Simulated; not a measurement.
**Ir: the effect of functional**

Ir:

```
Ir
1.0
     0.00000    1.87650    1.87650
     1.87650    0.00000    1.87650
     1.87650    1.87650    0.00000
Ir
1
Direct
  0.00000 0.00000 0.00000
```

The cell isn't the ideal one: volume scaled by 0.94.

Alike in all runs:

- Program: an electronic-structure code
- Task: single point
- Potentials or basis: all-electron LAPW, scalar-relativistic
- Cutoff: 299 eV (chosen from the basis error)
- Basis error allowed: 0.001 eV/atom
- k mesh: 12 × 12 × 12
- Occupations: fermi-dirac, width 0.05 eV
- Spin: no spin polarisation

| functional | pressure (GPa) |
| --- | --- |
| LDA | 20.4 |
| PBEsol | ? |
| r2SCAN | 32.3 |

Problem. What does the run with functional PBEsol give?

Solution. Pressure 27.0 GPa.

Wall-clock times: PBEsol single point, 14 s; LDA single point, 15 s; r2SCAN single point, 17 s. They ran on one thread of Arm Neoverse N1. This isn't a like-for-like benchmark. The hosts were shared with other jobs. The program was a development build.
